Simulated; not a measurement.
## SnSeS: the effect of functional

Crystal: SnSeS.

```
Sn Se S
1.0
     3.70938    0.00000    0.00000
    -1.85469    3.21242    0.00000
     0.00000    0.00000    6.27801
Sn Se S
1 1 1
Cartesian
  0.0000 2.1416 0.0480
  0.0000 0.0000 4.7569
  1.8547 1.0708 1.4731
```

The cell comes from a database or a generator and needn't be the stable form of this composition.

The cell isn't the ideal one: volume scaled by 0.96.

Alike in all runs:

```yaml
Program: an electronic-structure code
Task: single point
Potentials_or_basis: all-electron LAPW, scalar-relativistic
Cutoff: 245 eV (chosen from the basis error)
Basis_error_allowed: 0.002 eV/atom
k_mesh: 8 × 8 × 4
Occupations: fermi-dirac, width 0.05 eV
Spin: no spin polarisation
```

Task: One run gave: gap on the mesh 1.38 eV; pressure 3.1 GPa; largest force 0.41 eV/Å. Which functional did it use?
A. PBEsol
B. r2SCAN
C. LDA

Result: B.

| functional | gap on the mesh (eV) | pressure (GPa) | largest force (eV/Å) |
| --- | --- | --- | --- |
| LDA | 0.92 | 0.5 | 0.32 |
| r2SCAN | 1.38 | 3.1 | 0.41 |
| PBEsol | 1.00 | 2.2 | 0.46 |

Caveats: spin-orbit coupling is left out, which moves the levels of the heavy elements; this functional lacks dispersion, which binds the layers, so the pressure and a relaxed spacing across them are unreliable (some runs).

A k mesh can miss the band edges.

Wall time of the runs with 3 atoms in the input: LDA single point, 18 s; PBEsol single point, 19 s; r2SCAN single point, 24 s. They ran on 2 threads of Arm Neoverse V2. Launch command: `dft run input.yaml --threads 2 --pin off --max-ram 6144MiB --backend cpu --events-out ev --progress --plain --runs-dir out`. Each time covers all that its run computed. The hosts were shared with other jobs. The program was a development build.
